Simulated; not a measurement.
## BaF2 with Bi replacing Ba: gradients before and after relaxing the atoms

Start: a supercell of BaF2 (fluorite type, Fm-3m) built from a Materials Project structure (computed, not necessarily an observed phase), with all atoms left at the host's positions.

```
Bi Ba F
1.0
     0.00000    6.22573    6.22573
     6.22573    0.00000    6.22573
     6.22573    6.22573    0.00000
Bi Ba F
1 7 16
Cartesian
  0.0000 0.0000 0.0000
  3.1129 3.1129 0.0000
  3.1129 0.0000 3.1129
  6.2257 3.1129 3.1129
  0.0000 3.1129 3.1129
  3.1129 6.2257 3.1129
  3.1129 3.1129 6.2257
  6.2257 6.2257 6.2257
  1.5564 1.5564 1.5564
  4.6693 4.6693 1.5564
  4.6693 1.5564 4.6693
  7.7822 4.6693 4.6693
  1.5564 4.6693 4.6693
  4.6693 7.7822 4.6693
  4.6693 4.6693 7.7822
  7.7822 7.7822 7.7822
  4.6693 4.6693 4.6693
  7.7822 7.7822 4.6693
  7.7822 4.6693 7.7822
  10.8950 7.7822 7.7822
  4.6693 7.7822 7.7822
  7.7822 10.8950 7.7822
  7.7822 7.7822 10.8950
  10.8950 10.8950 10.8950
```

Atoms are numbered from 1 in the order listed; like atoms form one site, named after its first atom.

The numbers come from a DFT calculation (PBE, plane waves and PAW, scalar-relativistic, 420 eV cutoff, Γ-centred 3×3×3 k-points, Fermi–Dirac smearing 0.01 eV, cell charge +1).

The largest force at the start is 1.3 eV/Å. Relaxing the ions at fixed cell moves them by 0.236 Å at most (atom 24, F) and 0.140 Å rms. End positions:

```
CELL_PARAMETERS angstrom
0.00000 6.22573 6.22573
6.22573 0.00000 6.22573
6.22573 6.22573 0.00000
ATOMIC_POSITIONS crystal
Bi 0.00000 0.00000 0.00000
Ba 0.00000 0.00000 0.50000
Ba 0.00000 0.50000 0.00000
Ba 0.00000 0.50000 0.50000
Ba 0.50000 0.00000 0.00000
Ba 0.50000 0.00000 0.50000
Ba 0.50000 0.50000 0.00000
Ba 0.50000 0.50000 0.50000
F 0.11406 0.11406 0.11406
F 0.11406 0.11406 0.65781
F 0.11406 0.65781 0.11406
F 0.11740 0.62753 0.62753
F 0.65781 0.11406 0.11406
F 0.62753 0.11740 0.62753
F 0.62753 0.62753 0.11740
F 0.62753 0.62753 0.62753
F 0.37247 0.37247 0.37247
F 0.37247 0.37247 0.88260
F 0.37247 0.88260 0.37247
F 0.34219 0.88594 0.88594
F 0.88260 0.37247 0.37247
F 0.88594 0.34219 0.88594
F 0.88594 0.88594 0.34219
F 0.88594 0.88594 0.88594
```

| site | atom | moved (Å) | first shell before | first shell after | V_zz before (10²¹ V/m²) | η before |
| --- | --- | --- | --- | --- | --- | --- |
| Bi | 1 | 0.000 | 8 F at 2.70 Å | 8 F at 2.46 Å | 0.00 | – |
| Ba2 | 2 | 0.000 | 8 F at 2.70 Å | 8 F at 2.68–2.78 Å | -2.78 | 0.38 |
| F9 | 9 | 0.236 | 1 Bi at 2.70 Å, 3 Ba at 2.70 Å | 1 Bi at 2.46 Å, 3 Ba at 2.78 Å | 6.21 | 0.00 |
| F12 | 12 | 0.055 | 4 Ba at 2.70 Å | 4 Ba at 2.68–2.75 Å | -0.044 | 0.00 |

Problem. How do the gradients change?

Solution. 

| site | atom | V_zz after | η after | change of V_zz |
| --- | --- | --- | --- | --- |
| Bi | 1 | 0.00 | – | 0.00 |
| Ba2 | 2 | -4.41 | 0.72 | -1.63 |
| F9 | 9 | 4.54 | 0.00 | -1.67 |
| F12 | 12 | 0.46 | 0.00 | +0.51 |

The largest change of V_zz is on F9, from 6.21 to 4.54. The whole tensor moves most on Ba2, by 2.93 along its most changed direction. In per cent, |V_zz| changes by +59 on Ba, -27 on F (all sites that start above 0.5). On Ba2 V_xx and V_yy change places (or their axes turn by over 50°), so the two values of η hide a larger change. V_zz changes sign on F12 (same axis). Other sites without a gradient aren't listed.

The defect repeats with the cell of 24 atoms, so it feels its images: sites between two images don't show the values beside a lone defect, and zeros or small values of η there can come from the images' arrangement. A uniform background compensates the cell's charge. Without spin–orbit coupling the gradients at and beside Bi can be off by some per cent, at some sites by more.
Before: The neighbours have not yet relaxed around the defect (largest force 1.3 eV/Å), so a real crystal will differ.
After: The relaxation keeps the site symmetry m-3m of the start, so the impurity can't leave its site; a start off the site could end lower.

Cost: of two timed runs behind this (inputs of 24 atoms), the shorter took 32 s of wall time and the longer 74 s, on one thread of Arm Neoverse V1. Launch command: `dft run input.yaml --threads 1 --pin off --max-ram 3072MiB --backend cpu --events-out ev --progress --plain --runs-dir out`. The machines were shared with other jobs. The program was a development build.
